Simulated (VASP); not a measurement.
# SnPd3 (Atokite): single point with PBE

SnPd3 (Atokite):

```
Sn Pd
1.0
     3.96700    0.00000    0.00000
     0.00000    3.96700    0.00000
     0.00000    0.00000    3.96700
Sn Pd
1 3
Direct
  0.00000 0.00000 0.00000
  0.50000 0.50000 0.00000
  0.00000 0.50000 0.50000
  0.50000 0.00000 0.50000
```

```json
{"Program": "VASP 6.6.1", "Task": "single point", "Functional": "PBE", "Potentials or basis": "VASP PAW PBE potentials, release 64 (Sn_d, Pd)", "Cutoff": "520 eV", "k mesh": "4 × 4 × 4", "Occupations": "fermi-dirac, width 0.1 eV", "Spin": "no spin polarisation"}
```

```yaml
Pressure: 9.2 GPa
Band_gap_on_the_k_mesh: none (metal or under the smearing width)
```

Levels at points of the mesh, in eV from the Fermi level:
```
           k point  band 20  band 21  band 22  band 23  band 24  band 25
(0.00, 0.00, 0.00)    -0.29    -0.29    -0.16    -0.16    -0.16     4.17
(0.50, 0.00, 0.00)    -1.89    -1.08    -0.16     4.06     4.06     4.10
(0.50, 0.50, 0.00)    -1.61    -1.33    -1.19     0.83     0.83     6.09
(0.50, 0.50, 0.50)    -1.88    -0.52    -0.52    -0.52     0.57     0.85
```

It took 18 s on 1 thread of Intel(R) Xeon(R) Platinum 8375C CPU @ 2.90GHz (Ice Lake) (shared host), peak memory 0.16 GiB.

Caveat: the k mesh is coarse (spacing up to 0.40 Å⁻¹), so the values aren't converged.
